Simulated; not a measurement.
# TiPbO3: response to strain

TiPbO3 is deformed so: zz strain of +1 %. What stress and forces result, by LAPW, PAW and all-electron datasets made for the crystal?

Program: an electronic-structure code. Level of theory: DFT PBE, scalar-relativistic. These are calculated values, not measurements.

## (1) The starting structure

It takes space group P4mm (No. 99, tetragonal). The conventional cell has a = 3.899 Å, b = 3.899 Å, c = 4.150 Å, α = 90.00°, β = 90.00°, γ = 90.00°. Ti (site symmetry 4mm) is surrounded by 5 O at 1.76 to 1.98 Å. Pb (site symmetry 4mm) has 8 O at 2.52 to 2.80 Å as nearest neighbours. O (site symmetry 4mm) is surrounded by 1 Ti at 1.76 Å. Around O (site symmetry 2mm) lie 2 Ti at 1.98 Å and 2 Pb at 2.52 Å.

As a file:

```xyz
5
Lattice="3.8992 0.0000 0.0000 0.0000 3.8992 0.0000 0.0000 0.0000 4.1499" Properties=species:S:1:pos:R:3 pbc="T T T"
Ti    1.9496    1.9496    2.2335
Pb    0.0000    0.0000    0.0000
O     1.9496    1.9496    0.4689
O     1.9496    0.0000    2.5522
O     0.0000    1.9496    2.5522
```

Atoms are numbered in the order of the input: Ti1, Pb2, O3, O4, O5.

## (2) The deformed structure

Space group P4mm before, P4mm after.

## (3) Full-potential LAPW

File input.yaml:

```yaml
crystal:
  lattice:
    - [3.8992, 0.0, 0.0]
    - [0.0, 3.8992, 0.0]
    - [0.0, 0.0, 4.191399]
  atoms:
    - { symbol: Ti, position: [0.5, 0.5, 0.5382] }
    - { symbol: Pb, position: [0.0, 0.0, 0.0] }
    - { symbol: O, position: [0.5, 0.5, 0.113] }
    - { symbol: O, position: [0.5, 0.0, 0.615] }
    - { symbol: O, position: [0.0, 0.5, 0.615] }
kpoints:
  mp_grid: { grid: [9, 9, 8] }
  band_path:
    path:
      - [0.0, 0.0, 0.0]
      - [0.0, 0.5, 0.0]
      - [0.5, 0.5, 0.0]
      - [0.0, 0.0, 0.0]
      - [0.0, 0.0, 0.5]
      - [0.0, 0.5, 0.5]
      - [0.5, 0.5, 0.5]
      - [0.0, 0.0, 0.5]
      - [0.0, 0.5, 0.0]
    npoints: 5
scf:
  occupations: { method: fermi_dirac, width: 0.03 }
hamiltonian:
  xc: pbe
  pseudopotentials: { kind: all_electron, lapw: { basis_error: 0.0005 } }
output:
  forces: true
  stress: true
  eigenvalues: true
```

The run is started by

```
$ dft run input.yaml --threads 2 --pin off --max-ram 8192MiB --backend cpu --events-out ev --progress --plain --runs-dir out
```

The log of the run:

```text
LAPW: plane waves up to 11.750 Å⁻¹, error target 5.0e-4 eV per atom; small_component_spin mean_spin; O in spheres of 0.832 Å, 8 of its electrons in bands, Dirac shells []; Ti in spheres of 0.951 Å, 20 of its electrons in bands, Dirac shells []; Pb in spheres of 1.077 Å, 52 of its electrons in bands, Dirac shells []
Engine: dft
Pseudopotentials: kind: all_electron
Pseudopotential: Ti, LAPW, valence charge 20, Koelling and Harmon's equation, gaussian nucleus
Pseudopotential: Pb, LAPW, valence charge 52, Koelling and Harmon's equation, gaussian nucleus
Pseudopotential: O, LAPW, valence charge 8, Koelling and Harmon's equation, gaussian nucleus
Functional definition: PBE
  parameter kappa = 0.804
  parameter beta = 0.06672455060314922
  exchange = pbe_x(kappa = kappa, mu = beta*pi^2/3)
  correlation = pbe_c(beta = beta)
Crystal: 5 atoms, lattice volume = 63.725 Å³
Basis set: ecut = 526.0602758855321 eV, 1751 PW (Γ), exchange–correlation at level 2
Bands: 58, of which v1, the nominal top of the filled ones, is band 48 counted from 1 (47 counted from 0)
Symmetry: 8 space group operations
Space group: P4mm (ITA 99), of the structure as read, at distance tolerance 4.0e-5 Å
k-points: 75 of 648 (time reversal used)
Non-local potential: Ti, projectors of the file, none
Non-local potential: Pb, projectors of the file, none
Non-local potential: O, projectors of the file, none
Initial density: superposition of atomic densities (chi_scale 0.1, normalization cell, long waves kept (reshape's long-wave potential 0.00 eV rms))
Initial wavefunctions: plane waves of lowest kinetic energy (no species holds an atomic orbital)
Functional: x = pbe(κ = 0.804, μ = 0.2195149727645171), c = pbe(β = 0.06672455060314922)
iter 1 solved again at ethr=1.79e-2 eV; its pass at ethr=1.00e-1 eV (dr2=1.72e1 eV) is discarded
SCF iter   1: F=—  HF=-597455.860377 eV  |F-HF|=—  |Δ(HF+E_count)|=         —  Δρ=1.51e-1  dr2=1.72e1  ethr=1.79e-2  ⟨swp⟩=2.0  Hψ=26537  notcnv=0
preconditioner: auto → Resta (q_TF=auto, 2.921 Å⁻¹)  ε∞=4.0  [insulator: Δε(μ)=3.902 eV  Ē_g=16.198 eV  σ=0.030 eV  W_gap=1.00  n_scr=26 (ndim 8)  ℏωp=27.9 eV  f_vac=0.007  D(μ)=0.00/eV (n_scr^D=0)  ε∞_Penn≈4.0]
SCF iter   2: F=—  HF=-597451.330135 eV  |F-HF|=—  |Δ(HF+E_count)|=    4.53e0  Δρ=9.48e-2  dr2=8.97e0  ethr=1.79e-2  ⟨swp⟩=3.0  Hψ=12548  notcnv=0
SCF iter   3: F=—  HF=-597449.704310 eV  |F-HF|=—  |Δ(HF+E_count)|=    1.63e0  Δρ=5.12e-2  dr2=2.17e0  ethr=9.34e-3  ⟨swp⟩=3.0  Hψ=12124  notcnv=0
SCF iter   4: F=—  HF=-597449.229141 eV  |F-HF|=—  |Δ(HF+E_count)|=   4.75e-1  Δρ=2.10e-2  dr2=4.10e-1  ethr=2.26e-3  ⟨swp⟩=2.0  Hψ=13176  notcnv=0
SCF iter   5: F=—  HF=-597449.186038 eV  |F-HF|=—  |Δ(HF+E_count)|=         —  Δρ=1.15e-2  dr2=1.16e-1  ethr=4.27e-4  ⟨swp⟩=3.0  Hψ=13720  notcnv=0
the basis was enlarged: its passes take 4.4 MiB over the memory plan, 2 of 2 planned eigensolver slots
SCF iter   6: F=—  HF=-597449.156988 eV  |F-HF|=—  |Δ(HF+E_count)|=   2.91e-2  Δρ=6.68e-3  dr2=3.82e-2  ethr=1.21e-4  ⟨swp⟩=2.0  Hψ=13423  notcnv=0
iter 7 solved again at ethr=6.56e-7 eV; its pass at ethr=3.98e-5 eV (dr2=6.30e-4 eV) is discarded
SCF iter   7: F=—  HF=-597449.147828 eV  |F-HF|=—  |Δ(HF+E_count)|=   9.16e-3  Δρ=9.24e-4  dr2=6.30e-4  ethr=6.56e-7  ⟨swp⟩=2.0  Hψ=22125  notcnv=0
SCF iter   8: F=—  HF=-597449.147939 eV  |F-HF|=—  |Δ(HF+E_count)|=   1.11e-4  Δρ=5.66e-4  dr2=2.86e-4  ethr=6.56e-7  ⟨swp⟩=3.0  Hψ=12872  notcnv=0
SCF iter   9: F=—  HF=-597449.147893 eV  |F-HF|=—  |Δ(HF+E_count)|=   4.63e-5  Δρ=3.73e-4  dr2=1.18e-4  ethr=2.97e-7  ⟨swp⟩=2.0  Hψ=12750  notcnv=0
SCF iter  10: F=—  HF=-597449.147866 eV  |F-HF|=—  |Δ(HF+E_count)|=   2.75e-5  Δρ=1.09e-4  dr2=1.06e-5  ethr=1.23e-7  ⟨swp⟩=2.0  Hψ=12750  notcnv=0
SCF iter  11: F=-597449.147865 eV  HF=-597449.147865 eV  |F-HF|=3.29e-8  |Δ(HF+E_count)|=   2.00e-7  Δρ=1.03e-5  dr2=9.25e-8  ethr=1.11e-8  ⟨swp⟩=2.9  Hψ=12852  notcnv=0
SCF 1 converged in 11 iterations: F = -597449.147865 eV  dr2 = 9.25e-8
NSCF: frozen V_eff on 41 k-points
SCF converged after 11 iterations
Free energy (F): -597449.147865 eV
Harris-Foulkes:  -597449.147865 eV  (|F-HF|=3.29e-8)
Internal energy: -597449.147865 eV  (E = F + TS)
E sigma→0 (E₀):  -597449.147865 eV
Fermi energy:    13.452940 eV
--- Per-component energies (eV) ---
  E_band       = -16471.946550
  E_kinetic    = 684572.004472
  E_xc         = -12427.250607
  E_electrostatic = -1269593.901731  (all electrons and nuclei)
  E_smearing   = -0.000000  (= −TS)
  E_closure    = 0.000000  (closes the sum)
  E_atoms      = -597412.374912  (free atoms, spherical and without spin; not in F)
  Σ components = -597449.147865   (vs F -597449.147865, Δ=0.00e0)
  Basis errors (estimates in eV, not in F): energy 2.8e-4 per atom: plane waves 2.6e-4 (1.5e-4 summed), levels above the bands 4.6e-157, relativity 9.0e-8, radial functions 2.3e-5, core shells 2.0e-7; eigenvalues (radial functions only) 6.4e-6; not estimated: angular momenta, meshes, grids; target (lapw.basis_error) 5.0e-4; muffin-tin radii O 0.832 Å, Ti 0.951 Å, Pb 1.077 Å
--- Forces (eV/Å), atoms counted from 1 ---
  atom   1  Ti    -0.00000000     0.00000000    -0.20945341
  atom   2  Pb     0.00000000    -0.00000000     0.05284036
  atom   3  O      0.00000000    -0.00000000     0.06583762
  atom   4  O      0.00000000     0.00000000     0.04552518
  atom   5  O     -0.00000000    -0.00000000     0.04552518
  max |Σ_I F_I| component: 2.75e-4 eV/Å
--- Stress (GPa, compression-positive) ---
        3.533980      -0.000000       0.000000
       -0.000000       3.533980      -0.000000
        0.000000      -0.000000       3.327624
  P = ⅓ Tr σ = 3.4652 GPa (34.652 kbar)
--- Band table (eV; the first three rows and the last of 75) ---
  k-point 0: bands = ["-626.4930", "-626.4930", "-626.4881", "-518.8129", "-492.1126", "-492.0008", "-492.0008", "-426.0541", "-426.0541", "-426.0340", "-383.1354", "-383.1353", "-383.1320", "-383.1309", "-383.1309", "-125.5373", "-114.5550", "-114.5550", "-114.5511", "-114.5511", "-114.5509", "-114.5508", "-114.5508", "-67.3927", "-67.3919", "-67.3919", "-44.1362", "-20.4929", "-20.3807", "-20.3807", "-5.4349", "-4.4342", "-4.2126", "-2.9126", "-2.9126", "-2.8797", "-2.8045", "-2.7013", "6.4866", "8.7341", "8.7341", "9.1382", "10.3918", "10.3918", "10.7761", "10.8306", "11.2871", "11.2871", "14.3885", "15.4359", "15.4359", "16.7944", "17.0623", "18.8658", "20.2827", "20.2827", "22.3150", "23.1216"]
  k-point 1: bands = ["-626.4930", "-626.4930", "-626.4881", "-518.8129", "-492.1126", "-492.0008", "-492.0008", "-426.0541", "-426.0541", "-426.0340", "-383.1354", "-383.1353", "-383.1320", "-383.1309", "-383.1309", "-125.5373", "-114.5550", "-114.5550", "-114.5511", "-114.5511", "-114.5509", "-114.5508", "-114.5508", "-67.3927", "-67.3919", "-67.3919", "-44.1361", "-20.4973", "-20.3805", "-20.3805", "-5.3896", "-4.4222", "-4.2018", "-2.9158", "-2.9158", "-2.8795", "-2.8030", "-2.7162", "6.2484", "8.7444", "8.7444", "9.3203", "10.3422", "10.3422", "10.7411", "10.7553", "11.3120", "11.3120", "14.3882", "15.5476", "15.5476", "16.7961", "17.3532", "18.2803", "20.1417", "20.1417", "22.4903", "23.5329"]
  k-point 2: bands = ["-626.4930", "-626.4930", "-626.4881", "-518.8129", "-492.1126", "-492.0008", "-492.0008", "-426.0541", "-426.0541", "-426.0340", "-383.1354", "-383.1353", "-383.1320", "-383.1309", "-383.1309", "-125.5373", "-114.5550", "-114.5550", "-114.5511", "-114.5511", "-114.5509", "-114.5508", "-114.5508", "-67.3927", "-67.3919", "-67.3919", "-44.1359", "-20.5077", "-20.3802", "-20.3802", "-5.2762", "-4.3922", "-4.1778", "-2.9236", "-2.9236", "-2.8788", "-2.7996", "-2.7530", "5.8029", "8.7646", "8.7646", "9.2604", "10.2447", "10.2447", "10.7062", "11.0285", "11.3608", "11.3608", "14.3876", "15.8196", "15.8196", "16.8000", "17.0585", "18.0351", "19.8131", "19.8131", "22.9532", "24.1673"]
  k-point 74: bands = ["-626.4930", "-626.4930", "-626.4881", "-518.8129", "-492.1126", "-492.0008", "-492.0008", "-426.0541", "-426.0541", "-426.0340", "-383.1354", "-383.1353", "-383.1320", "-383.1309", "-383.1309", "-125.5373", "-114.5550", "-114.5550", "-114.5511", "-114.5511", "-114.5509", "-114.5508", "-114.5508", "-67.3927", "-67.3921", "-67.3921", "-44.1328", "-20.5154", "-20.4422", "-20.4422", "-4.3810", "-4.3599", "-4.1864", "-2.8598", "-2.8464", "-2.6151", "-2.5184", "-2.5119", "5.7390", "7.4235", "7.5137", "7.7752", "8.4494", "8.6582", "8.7928", "11.8553", "11.8733", "12.0670", "15.9831", "16.0077", "16.2958", "18.9735", "19.1023", "19.1602", "19.3691", "19.7490", "23.5316", "23.5825"]
```

Run time: 3.3 min. Hardware: 2 threads of Arm Neoverse V2, shared host; peak memory 1.1 GiB.


## (4) Frozen-core PAW

File input.yaml:

```yaml
crystal:
  lattice:
    - [3.8992, 0.0, 0.0]
    - [0.0, 3.8992, 0.0]
    - [0.0, 0.0, 4.191399]
  atoms:
    - { symbol: Ti, position: [0.5, 0.5, 0.5382] }
    - { symbol: Pb, position: [0.0, 0.0, 0.0] }
    - { symbol: O, position: [0.5, 0.5, 0.113] }
    - { symbol: O, position: [0.5, 0.0, 0.615] }
    - { symbol: O, position: [0.0, 0.5, 0.615] }
kpoints:
  mp_grid: { grid: [9, 9, 8] }
scf:
  occupations: { method: fermi_dirac, width: 0.03 }
hamiltonian:
  xc: pbe
  pseudopotentials: { kind: paw }
output:
  forces: true
  stress: true
  eigenvalues: true
  efg: { contact_densities: true }
  write_density: true
  write_potential: true
  elf: true
  volumetric_format: npy
```

The run is started by

```
$ dft run input.yaml --threads 2 --pin off --max-ram 8192MiB --backend cpu --events-out ev --progress --plain --runs-dir out
```

The log of the run:

```text
Pb: output.efg is read without spin–orbit coupling, which moves field gradients at and beside such atoms by some per cent and up to a factor of two; PAW files take it under magnetization.noncollinear and magnetization.spin_orbit
Engine: dft
Pseudopotentials: kind: paw
Pseudopotential: Ti, paw, valence charge 12, recommended cutoff 420 eV (normal)
Pseudopotential: Pb, paw, valence charge 14, recommended cutoff 420 eV (normal)
Pseudopotential: O, paw, valence charge 6, recommended cutoff 420 eV (normal)
Functional definition: PBE
  parameter kappa = 0.804
  parameter beta = 0.06672455060314922
  exchange = pbe_x(kappa = kappa, mu = beta*pi^2/3)
  correlation = pbe_c(beta = beta)
Crystal: 5 atoms, lattice volume = 63.725 Å³
Basis set: ecut = 420 eV, 1263 PW (Γ), exchange–correlation on 54×54×60 points (8 copies of the dense FFT grid, shifted against one another)
Bands: 27, of which v1, the nominal top of the filled ones, is band 22 counted from 1 (21 counted from 0)
Symmetry: 8 space group operations
Space group: P4mm (ITA 99), of the structure as read, at distance tolerance 4.0e-5 Å
k-points: 75 of 648 (time reversal used)
Non-local potential: Ti, projectors of the file, l = 0: 3, l = 1: 2, l = 2: 3, l = 3: 1
Non-local potential: Pb, projectors of the file, l = 0: 2, l = 1: 2, l = 2: 2, l = 3: 2
Non-local potential: O, projectors of the file, l = 0: 2, l = 1: 2, l = 2: 1
PAW form: soft (Blöchl's): semilocal exchange-correlation on the pseudo side does not see the compensation charge
PAW one-centre angular grid: Ti, 590 points (default); XC on 64 Gauss nodes
PAW one-centre angular grid: Pb, 590 points (default); XC on 64 Gauss nodes
PAW one-centre angular grid: O, 110 points (default); XC on 64 Gauss nodes
Initial density: superposition of atomic densities (neutral atoms: chi_scale 0, normalization atom), corrected by the library's trained network
Initial wavefunctions: pseudopotential atomic-orbital guess
Functional: x = pbe(κ = 0.804, μ = 0.2195149727645171), c = pbe(β = 0.06672455060314922)
SCF iter   1: F=—  HF=-16112.466722 eV  |F-HF|=—  |Δ(HF+E_count)|=         —  Δρ=1.69e-3  dr2=1.06e-3  ethr=1.77e-3  ⟨swp⟩=6.7  Hψ=9753  notcnv=0
preconditioner: auto → Resta (q_TF=auto, 2.565 Å⁻¹)  ε∞=5.9  [insulator: Δε(μ)=1.851 eV  Ē_g=12.660 eV  σ=0.030 eV  W_gap=1.00  n_scr=18 (ndim 8)  ℏωp=27.9 eV  f_vac=0.000  D(μ)=0.00/eV (n_scr^D=0)  ε∞_Penn≈5.9]
SCF iter   2: F=—  HF=-16112.467034 eV  |F-HF|=—  |Δ(HF+E_count)|=   3.11e-4  Δρ=7.41e-4  dr2=1.41e-4  ethr=2.42e-6  ⟨swp⟩=2.0  Hψ=3406  notcnv=0  defer=6
SCF iter   3: F=—  HF=-16112.467261 eV  |F-HF|=—  |Δ(HF+E_count)|=   2.28e-4  Δρ=2.30e-4  dr2=2.17e-5  ethr=3.21e-7  ⟨swp⟩=2.1  Hψ=2700  notcnv=0  defer=6
SCF iter   4: F=—  HF=-16112.467253 eV  |F-HF|=—  |Δ(HF+E_count)|=   7.90e-6  Δρ=3.80e-5  dr2=8.81e-7  ethr=4.93e-8  ⟨swp⟩=2.0  Hψ=3505  notcnv=0  defer=6
iter 5 did not close the SCF: its close was put off for the readings that it lacked (scf_convergence_deferred on its scf_iter line)
SCF iter   5: F=-16112.467254 eV  HF=-16112.467254 eV  |F-HF|=8.78e-9  |Δ(HF+E_count)|=   2.47e-7  Δρ=9.50e-6  dr2=6.52e-8  ethr=2.00e-9  ⟨swp⟩=2.1  Hψ=2752  notcnv=0  defer=6
SCF iter   6: F=-16112.467254 eV  HF=-16112.467254 eV  |F-HF|=1.03e-9  |Δ(HF+E_count)|=   1.47e-8  Δρ=3.58e-6  dr2=8.22e-9  ethr=1.48e-10  ⟨swp⟩=9.7  Hψ=14157  notcnv=0
SCF 1 converged in 6 iterations: F = -16112.467254 eV  dr2 = 8.22e-9
SCF converged after 6 iterations
Free energy (F): -16112.467254 eV
Harris-Foulkes:  -16112.467254 eV  (|F-HF|=1.03e-9)
Internal energy: -16112.467254 eV  (E = F + TS)
E sigma→0 (E₀):  -16112.467254 eV
Fermi energy:    11.083570 eV
--- Per-component energies (eV) ---
  E_band       = -180.602508
  E_kinetic    = 1085.639097
  E_local      = -2703.575003  (includes V_loc(G=0)·N_el)
  E_nonlocal   = 497.337175
  E_hartree    = 1041.626871
  E_xc         = -542.616376
  E_vxc        = -540.554289  (∫ρ·V_xc dr)
  E_paw        = -11921.318711  (= ΣΔE_a)
  E_vpaw       = -602.711264  (= ΣTr[D̂ρ^β])
  E_aug_tail   = 0.007516  (compensation charges beyond the density's cutoff)
  E_ewald      = -3569.567823
  E_smearing   = -0.000000  (= −TS)
  E_closure    = 0.000000  (closes the sum)
  Σ components = -16112.467254   (vs F -16112.467254, Δ=0.00e0)
--- Forces (eV/Å), atoms counted from 1 ---
  atom   1  Ti    -0.00000000     0.00000000    -0.20248525
  atom   2  Pb    -0.00000000     0.00000000     0.05107712
  atom   3  O      0.00000000     0.00000000     0.05926649
  atom   4  O      0.00000000    -0.00000000     0.04605065
  atom   5  O      0.00000000    -0.00000000     0.04605065
  max |Σ_I F_I| component: 4.03e-5 eV/Å
--- Stress (GPa, compression-positive) ---
        3.525297      -0.000000       0.000000
       -0.000000       3.525297      -0.000000
        0.000000      -0.000000       3.374173
  P = ⅓ Tr σ = 3.4749 GPa (34.749 kbar)
--- PAW observables at the nuclei: V_zz in 10²¹ V/m², potentials from the cell's mean, atoms counted from 1 ---
  atom   1  Ti V_zz =    +2.041681   η = 0.0000   by run symmetry: allowed
            electrostatic potential = -2530.352048 V   contact ρ = 56792.259852 e/Å³
  atom   2  Pb V_zz =    -3.784775   η = 0.0000   by run symmetry: allowed
            electrostatic potential = -17480.644703 V   contact ρ = 16532825.603189 e/Å³
  atom   3  O  V_zz =    -0.543159   η = 0.0000   by run symmetry: allowed
            electrostatic potential = -627.746219 V   contact ρ = 2159.176636 e/Å³
  atom   4  O  V_zz =    +1.319371   η = 0.5030   by run symmetry: allowed
            electrostatic potential = -627.780271 V   contact ρ = 2158.026628 e/Å³
  atom   5  O  V_zz =    +1.319371   η = 0.5030   by run symmetry: allowed
            electrostatic potential = -627.780271 V   contact ρ = 2158.026628 e/Å³
--- Band table (eV; the first three rows and the last of 75) ---
  k-point 0: bands = ["-46.5039", "-22.8592", "-22.7463", "-22.7463", "-7.8078", "-6.8047", "-6.5830", "-5.2777", "-5.2777", "-5.2448", "-5.1704", "-5.0671", "4.1145", "6.3635", "6.3635", "6.7677", "8.0205", "8.0205", "8.4048", "8.4608", "8.9152", "8.9152", "12.0216", "13.0675", "13.0675", "14.4261", "14.6934"]
  k-point 1: bands = ["-46.5039", "-22.8635", "-22.7461", "-22.7461", "-7.7625", "-6.7926", "-6.5722", "-5.2810", "-5.2810", "-5.2445", "-5.1688", "-5.0819", "3.8767", "6.3737", "6.3737", "6.9506", "7.9709", "7.9709", "8.3708", "8.3838", "8.9403", "8.9403", "12.0213", "13.1790", "13.1790", "14.4277", "14.9839"]
  k-point 2: bands = ["-46.5037", "-22.8737", "-22.7458", "-22.7458", "-7.6491", "-6.7627", "-6.5482", "-5.2888", "-5.2888", "-5.2438", "-5.1654", "-5.1187", "3.4314", "6.3940", "6.3940", "6.8910", "7.8735", "7.8735", "8.3347", "8.6570", "8.9893", "8.9893", "12.0206", "13.4502", "13.4502", "14.4315", "14.6867"]
  k-point 74: bands = ["-46.5009", "-22.8813", "-22.8070", "-22.8070", "-6.7514", "-6.7302", "-6.5561", "-5.2251", "-5.2113", "-4.9810", "-4.8847", "-4.8782", "3.3676", "5.0527", "5.1429", "5.4064", "6.0778", "6.2877", "6.4222", "9.4831", "9.5009", "9.6941", "13.6122", "13.6368", "13.9238", "16.6034", "16.7312"]
```

It took 10 s on 2 threads of Arm Neoverse V2, shared host; peak memory 0.52 GiB.

This run gives: pressure 3.47 GPa; gap on the k mesh 1.85 eV; largest force 0.202 eV/Å; Vzz Ti1 2.04 (η = 0.00), Pb2 -3.78 (η = 0.00), O3 -0.54 (η = 0.00), O4 1.32 (η = 0.50) (10²¹ V/m²).

Density in a lattice plane of the grid's cell (edges 3.90 and 4.19 Å, at 0.500 of the third edge), which holds Ti and O.

Values in e/Å³, 12 rows by 12 columns:
```
0.13 0.11 0.10 0.13 0.27 0.56 0.77 0.56 0.27 0.13 0.10 0.11
0.49 0.38 0.22 0.13 0.14 0.21 0.26 0.21 0.14 0.13 0.22 0.38
2.36 1.56 0.63 0.25 0.23 0.48 0.75 0.48 0.23 0.25 0.63 1.56
6.70 4.50 1.48 0.49 0.87 3.01 4.84 3.01 0.87 0.49 1.48 4.50
7.18 4.95 1.67 0.66 2.51 7.26 9.48 7.26 2.51 0.66 1.67 4.95
3.38 2.22 0.89 0.51 2.57 7.44 9.57 7.44 2.57 0.51 0.89 2.22
0.67 0.52 0.31 0.26 0.99 3.43 5.20 3.43 0.99 0.26 0.31 0.52
0.14 0.13 0.12 0.16 0.38 0.82 1.19 0.82 0.38 0.16 0.12 0.13
0.05 0.06 0.09 0.21 0.67 1.72 2.61 1.72 0.67 0.21 0.09 0.06
0.04 0.05 0.10 0.30 1.33 4.33 6.52 4.33 1.33 0.30 0.10 0.05
0.04 0.05 0.10 0.31 1.47 4.89 7.22 4.89 1.47 0.31 0.10 0.05
0.06 0.06 0.09 0.21 0.73 2.15 3.44 2.15 0.73 0.21 0.09 0.06
```
Columns run along the first of these edges and rows up along the second, over one cell in 12 and 12 even steps from the bottom left corner. Atoms in the plane (fractional): Ti at (0.50, 0.54), O at (0.50, 0.11), O at (0.00, 0.61).

ELF in the same plane.

Values, 12 rows by 12 columns:
```
0.18 0.13 0.06 0.10 0.41 0.69 0.76 0.69 0.41 0.10 0.06 0.13
0.63 0.55 0.31 0.09 0.08 0.15 0.18 0.15 0.08 0.09 0.31 0.55
0.80 0.80 0.68 0.24 0.08 0.21 0.34 0.21 0.08 0.24 0.68 0.80
0.46 0.71 0.78 0.28 0.29 0.67 0.75 0.67 0.29 0.28 0.78 0.71
0.36 0.68 0.77 0.21 0.52 0.45 0.11 0.45 0.52 0.21 0.77 0.68
0.77 0.81 0.66 0.13 0.56 0.47 0.09 0.47 0.56 0.13 0.66 0.81
0.74 0.69 0.39 0.07 0.31 0.55 0.53 0.55 0.31 0.07 0.39 0.69
0.31 0.22 0.10 0.08 0.15 0.22 0.28 0.22 0.15 0.08 0.10 0.22
0.05 0.04 0.09 0.36 0.66 0.75 0.75 0.75 0.66 0.36 0.09 0.04
0.02 0.03 0.15 0.57 0.80 0.71 0.47 0.71 0.80 0.57 0.15 0.03
0.02 0.03 0.14 0.57 0.80 0.68 0.36 0.68 0.80 0.57 0.14 0.03
0.04 0.03 0.07 0.35 0.75 0.84 0.82 0.84 0.75 0.35 0.07 0.03
```
Columns run along the first of these edges and rows up along the second, over one cell in 12 and 12 even steps from the bottom left corner. Atoms in the plane (fractional): Ti at (0.50, 0.54), O at (0.50, 0.11), O at (0.00, 0.61).

Both are smooth fields of the valence electrons: close to the nuclei they are not physical.

Outside the cores ELF peaks at 0.86 in the shell around O, 0.7 Å from O; 0.82 beside O, off the lines to its neighbours, 0.6 Å from O.

(Part 1 of 2 ends here.)
